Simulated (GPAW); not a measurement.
Here is a GPAW 26.7.0 calculation.

run.py

```python
from ase import Atoms
from ase.filters import FrechetCellFilter
from ase.io import write
from ase.optimize import BFGS
from ase.units import GPa
from gpaw import GPAW, PW, setup_paths

setup_paths.insert(0, '.')

atoms = Atoms(['Pt', 'Te', 'Se'],
              cell=[[3.9076674072, 0.0, 0.0],
                    [-1.9538337036, 3.3841392442, 0.0],
                    [0.0, 0.0, 5.34241448]],
              scaled_positions=[[0.3333333333, 0.6666666667, 0.99248566],
                                [0.0, 0.0, 0.25261467],
                                [0.6666666667, 0.3333333333, 0.75489867]],
              pbc=True)

calc = GPAW(mode=PW(600),
            xc='PBEsol',
            kpts={'size': (6, 6, 4), 'gamma': True},
            occupations={'name': 'fermi-dirac', 'width': 0.05},
            nbands=26,
            convergence={'density': 1e-05, 'forces': 0.0001},
            maxiter=150,
            txt='gpaw.txt')
atoms.calc = calc
opt = BFGS(FrechetCellFilter(atoms, scalar_pressure=5 * GPa), trajectory='relax.traj', logfile='-')
done = opt.run(fmax=0.02, steps=60)
calc.write('gs.gpw')
write('result.traj', atoms)
print('Converged:', done)
print('Cell:', atoms.cell.cellpar().round(4))
print('Volume:', round(atoms.get_volume(), 4))
print(atoms.get_scaled_positions().round(5))
```

Potentials or basis: PAW data sets generated in the run's folder for this functional, pw.

Command:

```sh
$ gpaw-setup -f PBEsol Pt Se Te
$ OMP_NUM_THREADS=1 python run.py
```

Predict the space group after relaxing (to 0.05 Å).

P3m1 (No. 156).

Estimate the band gap on the k mesh.

none (metal or under the smearing width).

Estimate the relaxed volume.

20.55 Å³/atom.

Estimate the relaxed cell.

a = 3.868 Å, b = 3.868 Å, c = 4.759 Å, α = 90.00°, β = 90.00°, γ = 120.00°.

Forces on the atoms (eV/Å):
```
Pt   0.000  0.000 -0.002
Te   0.000  0.000  0.003
Se   0.000  0.000 -0.001
```

Caveat: the real-space grid changes only in steps as the cell moves. The run has no spin-orbit coupling, so splittings on Pt, Te are missing.

Timing: the PBEsol cell relaxation behind this (3 atoms in its input) took 6 min on one thread of Arm Neoverse V1. The host was shared with other jobs, which can slow a run.
